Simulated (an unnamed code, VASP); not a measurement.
**CsI in VASP and in the unnamed code**

The input INCAR:

```
SYSTEM = CsI
ALGO = Fast ; EDIFF = 1E-6
ENCUT = 520 ; GGA = PE
ISIF = 2 ; ISMEAR = -1
LASPH = .TRUE. ; LCHARG = .FALSE.
LREAL = .FALSE. ; LWAVE = .FALSE.
NBANDS = 15 ; NELM = 100
PREC = Accurate ; SIGMA = 0.04
```

File KPOINTS:

```
k-points
0
G
  3 3 3
  0 0 0
```

The input POSCAR:

```
CsI
1.0
    4.5667000000      0.0000000000      0.0000000000
    0.0000000000      4.5667000000      0.0000000000
    0.0000000000      0.0000000000      4.5667000000
Cs I
1 1
Direct
    0.0000000000      0.0000000000      0.0000000000
    0.5000000000      0.5000000000      0.5000000000
```

The input input.yaml:

```yaml
crystal:
  lattice:
    - [4.5667, 0.0, 0.0]
    - [0.0, 4.5667, 0.0]
    - [0.0, 0.0, 4.5667]
  atoms:
    - { symbol: Cs, position: [0.0, 0.0, 0.0] }
    - { symbol: I, position: [0.5, 0.5, 0.5] }
kpoints:
  mp_grid: { grid: [3, 3, 3] }
scf:
  occupations: { method: fermi_dirac, width: 0.04 }
hamiltonian:
  xc: pbe
  pseudopotentials: { kind: all_electron, lapw: { basis_error: 0.003 } }
output:
  forces: true
  stress: true
  eigenvalues: true
```

Alike in both runs: task single point; functional PBE; k mesh 3 × 3 × 3; occupations fermi-dirac, width 0.04 eV; no spin polarisation.

|  | VASP | unnamed code |
| --- | --- | --- |
| version | VASP 6.6.1 | unnamed code |
| potentials or method | VASP PAW PBE potentials, release 64 (Cs_sv, I) | all-electron LAPW, scalar-relativistic |
| plane-wave cutoff (eV) | 520 | see its input |

|  | VASP | unnamed code | unnamed code less VASP |
| --- | --- | --- | --- |
| gap on the k mesh at the Fermi level (eV) | 3.96 | 3.97 | +0.012 |
| least direct gap on the mesh (eV) | 3.96 | 3.97 | +0.012 |
| pressure (GPa) | 0.9 | 0.9 | -0.01 |

The unnamed code ran all-electron here, so the differences hold the error of VASP's frozen core and of both bases.

Caveats: the k mesh is coarse (spacing up to 0.46 Å⁻¹), so the values aren't converged; spin-orbit coupling is left out, which moves the levels of the heavy elements. PBE gaps usually lie below the measured ones, often by a third to a half.

How long it took:

|  | VASP | unnamed code |
| --- | --- | --- |
| wall time | not given | 1.1 s |
| run on | 1 core | 1 thread |
| processor | AMD EPYC 9R45 (Zen 5) | Intel Xeon 6975P-C (Granite Rapids) |
| launch command | `mpirun -np 1 vasp_std > vasp.out` | `dft run input.yaml --threads 1 --pin off --max-ram 2560MiB --backend cpu --events-out ev --progress --plain --runs-dir out` |

Each time is that of a single run on a shared host, so it is rough. A run may also have computed things that aren't shown. The unnamed code was a development build. These times show the scale of the cost.
